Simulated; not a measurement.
# TlSn: energy from the work of forces and stress

```yaml
crystal:
  lattice:
    - [2.79105, -1.77738, 0.00000]
    - [2.79105, 1.77738, 0.00000]
    - [-1.22782, 0.00000, 5.83400]
  atoms:
    - { symbol: Tl, position: [0.32707, 0.32707, 0.24303] }
    - { symbol: Sn, position: [0.67293, 0.67293, 0.75697] }
```

The calculation used DFT PBE, scalar-relativistic, plane waves, PAW.

Plane waves to 420 eV, a k mesh through Γ of 14×14×8 on the computed 2-atom cell and Gaussian smearing (0.10 eV); no spin polarisation.

At the start the stress (GPa, compression positive, xx yy zz yz xz xy) is 1.74 0.81 0.97 0.00 0.30 0.00 and the forces (eV/Å) are Tl1 (-0.04, 0.00, 0.03); Sn2 (0.04, 0.00, -0.03). Each variant moves atoms by u and then strains the cell by ε, so an atom ends at (r + u)(1 + ε); shears are tensor components, each standing twice in ε. The starting volume is 57.88 Å³.

Variant 1: strain (xx yy zz yz xz xy, %) 0.11 -0.88 0.23 2.00 -0.46 0.88, moves (Å) Tl1 (-0.011, -0.076, 0.064); Sn2 (0.011, 0.076, -0.064). There the stress is 2.29 0.84 1.23 0.12 0.64 0.06 GPa and the forces (eV/Å) are Tl1 (-0.09, -0.01, -0.26); Sn2 (0.09, 0.01, 0.26).

Variant 2: strain (xx yy zz yz xz xy, %) 7.12 5.98 -0.48 3.18 2.89 -6.00, moves (Å) Tl1 (-0.033, -0.140, 0.044); Sn2 (0.033, 0.140, -0.044). There the stress is -1.92 -3.05 -1.70 0.11 -0.05 0.89 GPa and the forces (eV/Å) are Tl1 (-0.02, 0.05, -0.13); Sn2 (0.02, -0.05, 0.13).

Variant 3: no strain, moves (Å) Sn2 (0.151, 0.312, 0.144). There the stress is 1.71 1.53 2.08 1.24 -0.09 0.10 GPa and the forces (eV/Å) are Tl1 (0.02, 0.16, 0.54); Sn2 (-0.02, -0.16, -0.54).

Variant 4: strain (xx yy zz yz xz xy, %) -2.05 5.11 2.79 0.00 -2.51 0.00, moves (Å) Tl1 (-0.040, 0.000, -0.044); Sn2 (0.040, 0.000, 0.044). There the stress is 0.32 -0.74 -1.24 0.00 0.28 0.00 GPa and the forces (eV/Å) are Tl1 (0.00, 0.00, 0.10); Sn2 (0.00, 0.00, -0.10).

Task: Estimate each change of free energy from forces and stresses by the trapezoid rule along the path (r + tu)(1 + tε), t from 0 to 1, and compare with the computed change.

Result: The derivative of the energy along the path is −F·u(1 + tε) for the atoms and −V σ(1 + tε)⁻¹ : ε for the cell, with F, σ and V taken at t (σ positive in compression; 1 eV/Å³ = 160.2 GPa). Averaging t = 0 and t = 1 gives, in meV per atom:
```json
{"variant": "1", "work on atoms": "6.2", "work on cell": "0.8", "sum": "7.0", "computed": "7.5"}
{"variant": "2", "work on atoms": "4.6", "work on cell": "19.9", "sum": "24.5", "computed": "36.6"}
{"variant": "3", "work on atoms": "32.7", "work on cell": "0.0", "sum": "32.7", "computed": "29.0"}
{"variant": "4", "work on atoms": "2.1", "work on cell": "7.0", "sum": "9.1", "computed": "11.3"}
```

The rule is exact for a quadratic energy surface and overshoots a term ct³ by c/2, so the difference between the last two columns measures the net anharmonic part along the path (terms of opposite sign can cancel, and the finite basis adds a little): 7 to 33 % here. The largest difference belongs to a path far outside the harmonic range.

Spin–orbit coupling is left out, which can shift energies with elements as heavy as these.

Cost: 5 timed runs behind this (PBE single point; inputs of 2 atoms) took 49 to 93 s of wall time each (median 63 s), on one thread (processor not recorded). The program was a development build.
